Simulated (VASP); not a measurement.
The system is CsMg3.

```
Cs Mg
1.0
     3.75260    0.00000    0.00000
     0.00000    4.90076    0.00000
     0.00000    0.00000    8.43452
Cs Mg
1 3
Direct
  0.50000 0.00000 0.13759
  0.50000 0.50000 0.74904
  0.00000 0.50000 0.44918
  0.00000 0.00000 0.66419
```

The cell comes from a database or a generator and needn't be the stable form of this composition.

| Property | Result |
| --- | --- |
| Program | VASP 6.6.1 |
| Task | relaxation of cell and atoms |
| Functional | PW91 |
| Potentials or basis | VASP PAW PBE potentials, release 64 (Cs_sv, Mg) |
| Cutoff | 600 eV |
| k mesh | 5 × 5 × 3 |
| Occupations | fermi-dirac, width 0.05 eV |
| Spin | no spin polarisation |

At the start: pressure -0.1 GPa; volume 38.78 Å³/atom.

Where does the relaxation end?

Over 14 steps the energy falls by 7.7 meV/atom and the volume is 37.97 Å³/atom (-2.1 %); space group Pmm2 (No. 25, to 0.05 Å).

Step by step:
```csv
step,energy change (eV),largest force (eV/Å),pressure (GPa),volume (Å³)
1,0.0000,0.0865,-0.08,155.12
2,-0.0144,0.0594,-0.10,154.67
3,-0.0256,0.0200,-0.10,153.76
4,-0.0264,0.0174,-0.03,153.01
5,-0.0269,0.0137,0.07,151.92
6,-0.0277,0.0129,0.06,151.98
7,-0.0295,0.0237,0.03,152.13
8,-0.0269,0.0641,-0.01,152.35
9,-0.0299,0.0329,0.02,152.19
10,-0.0299,0.0363,0.01,152.21
11,-0.0302,0.0325,-0.02,152.41
12,-0.0305,0.0252,-0.08,152.81
13,-0.0306,0.0215,-0.06,152.57
14,-0.0309,0.0099,-0.01,151.86
```

Final structure:
```cif
data_structure
_symmetry_space_group_name_H-M 'P 1'
_symmetry_Int_Tables_number 1
_cell_length_a 3.6546
_cell_length_b 5.1087
_cell_length_c 8.1341
_cell_angle_alpha 90.000
_cell_angle_beta 90.000
_cell_angle_gamma 90.000
_cell_volume 151.86
loop_
_atom_site_label
_atom_site_type_symbol
_atom_site_fract_x
_atom_site_fract_y
_atom_site_fract_z
_atom_site_occupancy
Cs1 Cs 0.50000 0.00000 0.13735 1
Mg1 Mg 0.50000 0.50000 0.75016 1
Mg2 Mg 0.00000 0.50000 0.44909 1
Mg3 Mg 0.00000 0.00000 0.66340 1
```

Caveat: the PAW data sets were made with another functional, which shifts forces and pressure a little.

The PW91 cell relaxation behind this (4 atoms in its input) took 2.7 min of wall time on one MPI rank of Intel Xeon 6975P-C (Granite Rapids). The command was `mpirun -np 1 vasp_std > vasp.out`. The host was shared, so the time is rough.
